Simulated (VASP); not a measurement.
# MgZnO2 (P3m1) in VASP: a series of runs

One crystal, MgZnO2, is run at these levels: PBE; tasks: single point.

Program: VASP 6.6.1. These are calculated values, not measurements. Logs are shortened: lines on timing, memory, paths and dates and some standing lists are left out, and cuts for length are marked.

## Step 1: Starting point

The structure is trigonal, space group P3m1 (No. 156). The conventional cell has a = 3.306 Å, b = 3.306 Å, c = 5.209 Å, α = 90.00°, β = 90.00°, γ = 120.00°. Mg (site symmetry 3m) has 4 O at 1.99 to 2.01 Å as nearest neighbours. Zn (site symmetry 3m) has 4 O at 2.01 Å as nearest neighbours. Around O (site symmetry 3m) lie 3 Zn at 2.01 Å and 1 Mg at 2.01 Å. O (site symmetry 3m) has 3 Mg at 1.99 Å and 1 Zn at 2.01 Å as nearest neighbours.

The cell comes from a database or a generator and needn't be the stable form of this composition.

## Step 2: Single point, PBE

Input file INCAR:

```
ALGO = Normal ; EDIFF = 1E-7
ENCUT = 520 ; GGA = PE
ISIF = 2 ; ISMEAR = 0
LASPH = True ; LCHARG = True
LELF = True ; LREAL = False
LVHAR = True ; LWAVE = False
NBANDS = 21 ; NELM = 100
PREC = Accurate ; SIGMA = 0.1
```

Input file KPOINTS:

```
k-points
0
Gamma
  6 6 4
```

Input file POSCAR:

```
MgZnO2
1.0
    3.3057012125      0.0000000000      0.0000000000
   -1.6528506062      2.8628212273      0.0000000000
    0.0000000000      0.0000000000      5.2091000000
Mg Zn O
1 1 2
Direct
    0.3333333300      0.6666666700      0.4967400000
    0.6666666700      0.3333333300      0.0031840000
    0.3333333300      0.6666666700      0.8827320000
    0.6666666700      0.3333333300      0.3893440000
```

Potentials or basis: VASP PAW PBE potentials, release 64 (Mg, Zn, O).

Launch:

```sh
$ cat potpaw_PBE.64/Mg/POTCAR potpaw_PBE.64/Zn/POTCAR potpaw_PBE.64/O/POTCAR > POTCAR
$ mpirun -np 1 vasp_std > vasp.out
```

OUTCAR:

```text
EDIFF = 1E-7
   ENCUT = 520
   GGA = PE
   ISIF = 2
   ISMEAR = 0
   LASPH = True
   LREAL = False
   NELM = 100
   PREC = Accurate

 ion  position               nearest neighbor table
   1  0.333  0.667  0.497-   4 1.99   4 1.99   4 1.99   3 2.01   2 3.20   2 3.20   2 3.20   2 3.26
                             2 3.26   2 3.26
   2  0.667  0.333  0.003-   3 2.01   3 2.01   3 2.01   4 2.01   1 3.20   1 3.20   1 3.20   1 3.26
                             1 3.26   1 3.26
   3  0.333  0.667  0.883-   2 2.01   2 2.01   2 2.01   1 2.01
   4  0.667  0.333  0.389-   1 1.99   1 1.99   1 1.99   2 2.01

  LATTYP: Found a hexagonal cell.
 ALAT       =     3.3057012125
 C/A-ratio  =     1.5757927487

  Lattice vectors:

 A1 = (   3.3057012125,   0.0000000000,   0.0000000000)
 A2 = (  -1.6528506062,   2.8628212273,   0.0000000000)
 A3 = (   0.0000000000,   0.0000000000,   5.2091000000)

Analysis of symmetry for initial positions (statically):
=====================================================================
 Subroutine PRICEL returns:
 Original cell was already a primitive cell.

 Routine SETGRP: Setting up the symmetry group for a
 hexagonal supercell.

 Subroutine GETGRP returns: Found  6 space group operations
 (whereof  6 operations were pure point group operations)
 out of a pool of 24 trial point group operations.

The static configuration has the point symmetry C_3v.

Analysis of symmetry for dynamics (positions and initial velocities):
=====================================================================
 Subroutine PRICEL returns:
 Original cell was already a primitive cell.

 Routine SETGRP: Setting up the symmetry group for a
 hexagonal supercell.

 Subroutine GETGRP returns: Found  6 space group operations
 (whereof  6 operations were pure point group operations)
 out of a pool of 24 trial point group operations.

The dynamic configuration has the point symmetry C_3v.

 Subroutine INISYM returns: Found  6 space group operations
 (whereof  6 operations are pure point group operations),
 and found     1 'primitive' translations

----------------------------------------------------------------------------------------

                                     Primitive cell

  volume of cell :      49.2970

  direct lattice vectors                    reciprocal lattice vectors
     3.305701212  0.000000000  0.000000000     0.302507679  0.174652890  0.000000000
    -1.652850606  2.862821227  0.000000000     0.000000000  0.349305779  0.000000000
     0.000000000  0.000000000  5.209100000     0.000000000  0.000000000  0.191971742

  length of vectors
     3.305701212  3.305701212  5.209100000     0.349305779  0.349305779  0.191971742

  position of ions in fractional coordinates (direct lattice)
     0.333333330  0.666666670  0.496740000
     0.666666670  0.333333330  0.003184000
     0.333333330  0.666666670  0.882732000
     0.666666670  0.333333330  0.389344000

  ion indices of the primitive-cell ions
   primitive index   ion index
                 1           1
                 2           2
                 3           3
                 4           4

----------------------------------------------------------------------------------------

 KPOINTS: k-points

Automatic generation of k-mesh.
 Grid dimensions read from file:
 generate k-points for:    6    6    4

 Generating k-lattice:

  Cartesian coordinates                     Fractional coordinates (reciprocal lattice)
     0.050417946  0.029108815  0.000000000     0.166666667  0.000000000  0.000000000
     0.000000000  0.058217630  0.000000000     0.000000000  0.166666667  0.000000000
     0.000000000  0.000000000  0.047992935     0.000000000  0.000000000  0.250000000

  Length of vectors
     0.058217630  0.058217630  0.047992935

  Shift w.r.t. Gamma in fractional coordinates (k-lattice)
     0.000000000  0.000000000  0.000000000

 Subroutine IBZKPT returns following result:
 ===========================================

 Found     24 irreducible k-points:

 Following reciprocal coordinates:
            Coordinates               Weight
  0.000000  0.000000  0.000000      1.000000
  0.166667  0.000000  0.000000      6.000000
  0.333333  0.000000  0.000000      6.000000
  0.500000  0.000000  0.000000      3.000000
  0.166667  0.166667  0.000000      6.000000
  0.333333  0.166667  0.000000     12.000000
[... 16 lines left out ...]
  0.333333  0.166667  0.500000     12.000000
  0.333333  0.333333  0.500000      2.000000
   k-points           NKPTS =     24   k-points in BZ     NKDIM =     24   number of bands    NBANDS=     21
   number of dos      NEDOS =    301   number of ions     NIONS =      4
   total plane-waves  NPLWV =  31360
   dimension x,y,z NGX =    28 NGY =   28 NGZ =   40
   dimension x,y,z NGXF=    56 NGYF=   56 NGZF=   80
   ions per type =               1   1   2
   NGX,Y,Z   is equivalent  to a cutoff of  14.08, 14.08, 12.77 a.u.
   NGXF,Y,Z  is equivalent  to a cutoff of  28.16, 28.16, 25.53 a.u.
 SYSTEM =  unknown system
   PREC   = accura    normal or accurate (medium, high low for compatibility)
   ISTART =      0    job   : 0-new  1-cont  2-samecut
   ICHARG =      2    charge: 1-file 2-atom 10-const
   ISPIN  =      1    spin polarized calculation?
   LNONCOLLINEAR =      F non collinear calculations
   LSORBIT =      F    spin-orbit coupling
   LASPH  =      T    aspherical Exc in radial PAW
   ENCUT  =  520.0 eV  38.22 Ry    6.18 a.u.   6.15  6.15  9.69*2*pi/ulx,y,z
   NELM   =    100;   NELMIN=  2; NELMDL= -5     # of ELM steps
   EDIFF  = 0.1E-06   stopping-criterion for ELM
   LREAL  =      F    real-space projection
   EDIFFG = 0.1E-05   stopping-criterion for IOM
   NSW    =      0    number of steps for IOM
   IBRION =     -1    ionic relax: 0-MD 1-quasi-New 2-CG
   NFREE  =      0    steps in history (QN), initial steepest desc. (CG)
   ISIF   =      2    stress and relaxation
   ISYM   =      2    0-nonsym 1-usesym 2-fastsym
   POTIM  = 0.5000    time-step for ionic-motion
   TEBEG  =    0.0;   TEEND  =   0.0 temperature during run
   PSTRESS=    0.0 pullay stress
   NELECT =      26.0000    total number of electrons
   NUPDOWN=      -1.0000    fix difference up-down
   EMIN   =  10.00;   EMAX   =-10.00  energy-range for DOS
   EFERMI =   0.00;   METHOD = LEGACY
   ISMEAR =     0;   SIGMA  =   0.10  broadening in eV -4-tet -1-fermi 0-gaus
   EFERMI_NEDOS =   21; number of points for ismear=-14 and -15
   IALGO  =     38    algorithm
   IMIX   =      4    mixing-type and parameters
     AMIX     =   0.40;   BMIX     =  1.00
     AMIX_MAG =   1.60;   BMIX_MAG =  1.00
  volume/ion in A,a.u.               =      12.32        83.17
  Fermi-wavevector in a.u.,A,eV,Ry     =   1.322693  2.499528 23.803626  1.749517
  Thomas-Fermi vector in A             =   2.452356
   LORBIT       =      0    0 simple, 1 ext, 2 COOP (PROOUT), +10 PAW based schemes
   GGA     = PE    functional components
   LHFCALC =     F    Hartree Fock is set to
   AEXX    =    0.0000 exact exchange contribution
   IVDW    =     0    specifies the selected vdW correction
   LEPSILON=     F    determine dielectric tensor
   LRPA    =     F    only Hartree local field effects (RPA)
 non-spin polarized calculation
 Gauss-broadening in eV      SIGMA  =   0.10
  energy-cutoff  :      520.00
  volume of cell :       49.30
 maximum number of plane-waves:      1351
 NGX is ok and might be reduce to    28
   NGX = 13   NGY = 13   NGZ = 19

 number of electron      26.0000002 magnetization

 Free energy of the ion-electron system (eV)
  ---------------------------------------------------
  ext. energy  EPLUGINS =         0.00000000
  ---------------------------------------------------
  free energy    TOTEN  =       -20.72234474 eV

  energy without entropy =      -20.72234474  energy(sigma->0) =      -20.72234474

 E-fermi :   1.5063     XC(G=0): -10.1356

 val. band max:        1.0468850419   @ k =   0.0000   0.0000   0.0000
 cond. band min:       2.7512782102   @ k =   0.0000   0.0000   0.0000
 fundamental gap:      1.7043931683
 Fermi energy:         1.5063460345

 k-point     1 :       0.0000    0.0000    0.0000
  band No.  band energies     occupation
      1     -16.0994      2.00000
      2     -15.3336      2.00000
      3      -4.0077      2.00000
      4      -4.0077      2.00000
      5      -3.6539      2.00000
      6      -3.1422      2.00000
[... 13 lines left out ...]
     20      15.9244      0.00000
     21      16.3792      0.00000

 k-point     2 :       0.1667    0.0000    0.0000
  band No.  band energies     occupation
      1     -15.9707      2.00000
      2     -15.2806      2.00000
      3      -4.0653      2.00000
      4      -3.9068      2.00000
      5      -3.5613      2.00000
      6      -3.2091      2.00000
[... 13 lines left out ...]
     20      15.6821      0.00000
     21      16.1243      0.00000

 k-point     3 :       0.3333    0.0000    0.0000
  band No.  band energies     occupation
      1     -15.6871      2.00000
      2     -15.1882      2.00000
      3      -4.0992      2.00000
      4      -3.7027      2.00000
      5      -3.4415      2.00000
      6      -3.2224      2.00000
[... 13 lines left out ...]
     20      14.4616      0.00000
     21      15.8105      0.00000
[... 457 lines left out ...]
 k-point    23 :       0.3333    0.1667    0.5000
  band No.  band energies     occupation
      1     -15.4852      2.00000
      2     -15.1830      2.00000
      3      -4.0223      2.00000
      4      -3.6898      2.00000
      5      -3.6156      2.00000
      6      -3.4086      2.00000
[... 13 lines left out ...]
     20      15.3502      0.00000
     21      15.6749      0.00000

 k-point    24 :       0.3333    0.3333    0.5000
  band No.  band energies     occupation
      1     -15.4331      2.00000
      2     -15.1351      2.00000
      3      -3.8581      2.00000
      4      -3.6558      2.00000
      5      -3.5215      2.00000
      6      -3.1057      2.00000
[... 13 lines left out ...]
     20      15.7944      0.00000
     21      17.1536      0.00000

------------------------ aborting loop because EDIFF is reached ----------------------------------------

  FORCE on cell =-STRESS in cart. coord.  units (eV):
  Direction    XX          YY          ZZ          XY          YZ          ZX
  --------------------------------------------------------------------------------------
  -------------------------------------------------------------------------------------
  Total       -0.1429972     -0.1429972     -0.1460448     -0.0000000      0.0000000     -0.0000000
  in kB       -4.6474798     -4.6474798     -4.7465297     -0.0000000      0.0000000     -0.0000000
  external PRESSURE =      -4.6804965 kB  Pullay stress =       0.0000000 kB

 VOLUME and BASIS-vectors are now :
 -----------------------------------------------------------------------------
  energy-cutoff  :      520.00
  volume of cell :       49.30
      direct lattice vectors                 reciprocal lattice vectors
     3.305701212  0.000000000  0.000000000     0.302507679  0.174652890  0.000000000
    -1.652850606  2.862821227  0.000000000     0.000000000  0.349305779  0.000000000
     0.000000000  0.000000000  5.209100000     0.000000000  0.000000000  0.191971742

 POSITION                                       TOTAL-FORCE (eV/Angst)
 -----------------------------------------------------------------------------------
     -0.00000      1.90855      2.58757        -0.000000      0.000000      0.001212
      1.65285      0.95427      0.01659        -0.000000      0.000000      0.026869
     -0.00000      1.90855      4.59824         0.000000     -0.000000     -0.070072
      1.65285      0.95427      2.02813         0.000000      0.000000      0.041991
 -----------------------------------------------------------------------------------
    total drift:                               -0.000008      0.000005      0.001268

  FREE ENERGIE OF THE ION-ELECTRON SYSTEM (eV)
  ---------------------------------------------------
  free  energy   TOTEN  =       -20.7223447424 eV

  energy  without entropy=      -20.7223447424  energy(sigma->0) =      -20.72234474
```

Run time: 20 s. Hardware: 1 thread of Intel Xeon Platinum 8488C (Sapphire Rapids), shared host; peak memory 0.18 GiB.

What came out:

* Free energy: -20.7223 eV
* Pressure: -0.5 GPa
* Largest force: 0.070 eV/Å
* Band gap on the k mesh: 1.70 eV, direct

Forces in eV/Å, atoms in the order of the input:
```
Mg   0.000  0.000  0.001
Zn   0.000  0.000  0.027
O    0.000  0.000 -0.070
O    0.000  0.000  0.042
```

A hybrid or GW would open this gap; PBE tends to underestimate it.

## Step 3: Single point, PBE (strained and moved within a subgroup)

Input file INCAR:

```
SYSTEM = MgZnO2
ALGO     = Normal         ! electronic algorithm
EDIFF    = 1E-6           ! SCF threshold, eV
ENCUT    = 520            ! plane-wave cutoff, eV
GGA      = PE             ! functional
ISIF     = 2              ! what is computed and relaxed
ISMEAR   = 0              ! smearing method
LASPH    = .True.         ! aspherical terms in the spheres
LCHARG   = .False.        ! write CHGCAR
LREAL    = .False.        ! projectors in reciprocal space
LWAVE    = .False.        ! write WAVECAR
NBANDS   = 21             ! bands
NELM     = 100            ! most SCF steps
PREC     = Accurate       ! precision mode
SIGMA    = 0.02           ! smearing width, eV
```

Input file KPOINTS:

```
k-points
0
Gamma
  9 9 6
  0 0 0
```

Input file POSCAR:

```
MgZnO2
1.0
    3.4550197363      0.0000000000      0.0000000000
   -1.7275098681      2.9921348621      0.0000000000
    0.0000000000      0.0000000000      4.9755760470
Mg Zn O
1 1 2
Direct
    0.3333333300      0.6666666700      0.5060382456
    0.6666666700      0.3333333300     -0.0136879821
    0.3333333300      0.6666666700      0.8784292619
    0.6666666700      0.3333333300      0.4012204746
```

Potentials or basis: VASP PAW PBE potentials, release 64 (Mg, Zn, O).

Launch:

```sh
$ cat potpaw_PBE.64/Mg/POTCAR potpaw_PBE.64/Zn/POTCAR potpaw_PBE.64/O/POTCAR > POTCAR
$ mpirun -np 1 vasp_std > vasp.out
```

Wall time 62 s (1 thread of Intel Xeon Platinum 8488C (Sapphire Rapids), shared host); peak memory 0.22 GiB.

It converged, with:

| Quantity | Value |
| --- | --- |
| Free energy | -20.4576 eV |
| Pressure | -4.4 GPa |
| Largest force | 1.997 eV/Å |
| Band gap on the k mesh | 1.71 eV, direct |

Forces in eV/Å, atoms in the order of the input:
```
Mg   0.000  0.000 -1.997
Zn   0.000  0.000  0.485
O    0.000  0.000  1.717
O    0.000  0.000 -0.205
```

Stress tensor (GPa, compression positive):
```
-9.47  0.00  0.00
 0.00 -9.47  0.00
 0.00  0.00  5.68
```

Levels at points of the mesh, in eV from the valence-band top:
```
           k point  band 10  band 11  band 12  band 13  band 14  band 15  band 16  band 17
(0.00, 0.00, 0.00)    -0.80    -0.03    -0.03     0.00     1.71     6.65     9.38    12.24
(0.00, 0.00, 0.50)    -0.61    -0.61    -0.18    -0.18     3.95     5.15    11.39    11.96
```

Caveat: forces of over 1 eV/Å show positions far from the minimum, so gaps and moduli don't describe the material at rest.
